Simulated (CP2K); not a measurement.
## TiSi under changes of volume

One of the cells (14.630 Å³/atom); the others are scaled copies at fixed shape and fractional positions:

```
CELL_PARAMETERS angstrom
2.78977 0.00000 0.00000
-0.42506 2.75720 0.00000
0.00000 0.00000 3.80393
ATOMIC_POSITIONS crystal
Ti 0.50000 0.50000 0.00000
Si 0.00000 0.00000 0.50000
```

The cell comes from a database or a generator and needn't be the stable form of this composition.

| Quantity | Value |
| --- | --- |
| Program | CP2K 2026.2 |
| Functional | PBE |
| Potentials or basis | POTENTIAL_UZH Ti GTH-PBE-q12, Si GTH-PBE-q4; TZVP-MOLOPT-PBE-GTH basis |
| Density cutoff | 6123 eV |
| k mesh | 10 × 10 × 7 |
| Occupations | fermi-dirac, width 0.05 eV |
| Spin | no spin polarisation |

```csv
volume (Å³/atom),energy over the lowest point (meV/atom),pressure (GPa)
13.752,?,?
14.045,10.42,6.1
14.337,2.50,2.9
14.630,0.00,-0.1
14.922,2.55,-2.7
15.215,10.09,-5.0
15.508,21.32,-7.2
```

What does the run at 13.752 Å³/atom give?

Energy over the lowest point 24.68 meV/atom; pressure 9.6 GPa.

Worked out: A Birch-Murnaghan fit of order 3 (a polynomial in V^(-2/3)) to the other rows has its minimum at 14.62 Å³/atom with B0 = V·E''(V) = 139 GPa and B' = 4.1 at fixed shape and positions, which overstates the stiffness. It gives 24.74 meV/atom at 13.752 Å³/atom, against the run's 24.68, and -dE/dV = 9.6 GPa, against 9.6.

Energies are extrapolated to zero smearing.

Caveats: the basis of atomic orbitals isn't converged, which shifts pressures, moduli and gaps.

Cost: 7 timed runs behind this (PBE single point; inputs of 2 atoms) needed 70 to 97 s of wall time each (median 88 s), on one thread of Arm Neoverse V1. Launch command: `OMP_NUM_THREADS=1 cp2k.psmp -i tisi_eos.inp -o tisi_eos.out`. The hosts were shared with other jobs, which can slow a run.
